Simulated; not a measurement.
Runs of the program on SnS. It takes space group Fm-3m (No. 225, cubic). The conventional cell has a = 5.800 Å, b = 5.800 Å, c = 5.800 Å, α = 90.00°, β = 90.00°, γ = 90.00°. Sn (site symmetry m-3m) has 6 S at 2.90 Å as nearest neighbours. S (site symmetry m-3m) has 6 Sn at 2.90 Å as nearest neighbours. Measurements of this composition are mostly on another form, of space group No. 62.

```tsv
task	level	k mesh	cutoff (eV)	points for each segment of the path	mesh quality	pressure (GPa)	V0 of scaled cells (Å³/atom)	B0 (GPa)
band structure	r2SCAN	8 × 8 × 8	500	14	not flagged	0.2	-	-
equation of state	LDA	8 × 8 × 8	420	-	not flagged	-	(a)	66
equation of state	PBEsol	8 × 8 × 8	420	-	not flagged	-	23.63	61
band structure	PBE0	4 × 4 × 4	420	4	coarse	(b)	-	-
```

Alike in all rows: potentials or basis built-in PAW; no spin polarisation; cell as given; smearing fermi-dirac 0.05 eV.

Q: Estimate the missing entries.

A: (a) 23.02; (b) -1.6.

Caveats: some runs use coarse meshes; the PAW data sets come from PBE, with cores solved anew for the run's functional, which leaves a small shift of forces and pressure (some runs); the thresholds are loose for stress (some runs).

Wall-clock times with 2 atoms in the input: LDA equation of state, 4.6 s; r2SCAN band structure, 4.8 s; PBEsol equation of state, 5.7 s; PBE0 band structure, 71 s. They ran on 2 threads of Arm Neoverse V2. The times give a sense of scale, and aren't a controlled comparison. The hosts were shared with other jobs. The program was a development build.
